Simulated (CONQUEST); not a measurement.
Nb3In:

```
In Nb
1.0
     5.30300    0.00000    0.00000
     0.00000    5.30300    0.00000
     0.00000    0.00000    5.30300
In Nb
2 6
Direct
  0.50000 0.50000 0.50000
  0.00000 0.00000 0.00000
  0.25000 0.50000 0.00000
  0.75000 0.50000 0.00000
  0.00000 0.25000 0.50000
  0.50000 0.00000 0.25000
  0.00000 0.75000 0.50000
  0.50000 0.00000 0.75000
```

* Program: CONQUEST 1.3
* Task: single point
* Functional: PBEsol
* Potentials or basis: PseudoDojo NC PBEsol, DZP, grid cutoff 120 Ha
* k mesh: 5 × 5 × 5
* Occupations: fermi-dirac, width 0.05 eV
* Spin: no spin polarisation

On this cell: pressure -1.8 GPa; largest force zero by symmetry; band gap on the k mesh none (metal or under the smearing width).

The same run follows on a disturbed copy (atoms moved at random, drawn with an rms of 0.05 Å):

```
CELL_PARAMETERS angstrom
5.30300 0.00000 0.00000
0.00000 5.30300 0.00000
0.00000 0.00000 5.30300
ATOMIC_POSITIONS crystal
In 0.49796 0.49842 0.50085
In 0.00545 0.99973 0.00881
Nb 0.25175 0.49625 0.00681
Nb 0.76231 0.50455 0.00665
Nb 0.99452 0.23846 0.49103
Nb 0.49793 0.99072 0.25922
Nb 0.99867 0.75725 0.49539
Nb 0.50060 0.99414 0.74834
```

Problem. What does the disturbed cell give?

Solution. The energy (extrapolated to zero smearing) moves by +13.8 meV/atom; pressure -1.5 GPa; largest force 0.886 eV/Å; band gap on the k mesh none (metal or under the smearing width).

Forces in eV/Å, atoms in the order of the input:
```
In   0.012 -0.260  0.243
In  -0.254 -0.012 -0.772
Nb   0.240 -0.032 -0.161
Nb  -0.613 -0.041 -0.107
Nb   0.090  0.739  0.470
Nb   0.189  0.191 -0.463
Nb   0.148 -0.745  0.456
Nb   0.189  0.163  0.328
```

Stress tensor (GPa, compression positive):
```
-3.18  0.11  0.18
 0.11 -0.17  0.08
 0.18  0.08 -1.07
```

Caveats: the basis of atomic orbitals isn't converged, which shifts pressures, moduli and gaps.

Time and hardware: of two timed runs behind this (PBEsol single point), the shorter took 3.9 min of wall time and the longer 6.9 min, on one thread of Intel Xeon Platinum 8488C (Sapphire Rapids). Launch command: `OMP_NUM_THREADS=1 Conquest`. The hosts were shared with other jobs.
